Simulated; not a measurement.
**SnSeS: the effect of functional**

Crystal: SnSeS.

```xyz
3
Lattice="3.8340 0.0000 0.0000 -1.9170 3.3203 0.0000 0.0000 0.0000 6.4888" Properties=species:S:1:pos:R:3 pbc="T T T"
Sn    0.0000    2.2135    0.0496
Se    0.0000    0.0000    4.9167
S     1.9170    1.1068    1.5226
```

The cell comes from a database or a generator and needn't be the stable form of this composition.

The cell isn't the ideal one: volume scaled by 1.06.

Alike in all runs:

```yaml
Program: an electronic-structure code
Task: single point
Potentials_or_basis: all-electron LAPW, scalar-relativistic
Basis_error_allowed: 0.002 eV/atom
k_mesh: 8 × 8 × 4
Occupations: fermi-dirac, width 0.05 eV
Spin: no spin polarisation
```

```tsv
functional	cutoff	gap on the mesh (eV)	pressure (GPa)	largest force (eV/Å)
LDA	225 eV (chosen from the basis error)	0.75	-5.4	0.58
PBEsol	224 eV (chosen from the basis error)	0.83	-4.0	0.47
r2SCAN	224 eV (chosen from the basis error)	?	?	?
```

Question: What does the run with functional r2SCAN give?

Answer: gap on the mesh 1.17 eV; pressure -3.6 GPa; largest force 0.54 eV/Å.

Caveats: spin-orbit coupling is left out, which moves the levels of the heavy elements; this functional lacks dispersion, which binds the layers, so the pressure and a relaxed spacing across them are unreliable (some runs).

A k mesh can miss the band edges.

Wall time of the runs with 3 atoms in the input: LDA single point, 17 s; PBEsol single point, 17 s; r2SCAN single point, 20 s. They ran on 2 threads of Arm Neoverse V2. Launch command: `dft run input.yaml --threads 2 --pin off --max-ram 6144MiB --backend cpu --events-out ev --progress --plain --runs-dir out`. Each time covers all that its run computed. The hosts were shared with other jobs. The program was a development build.
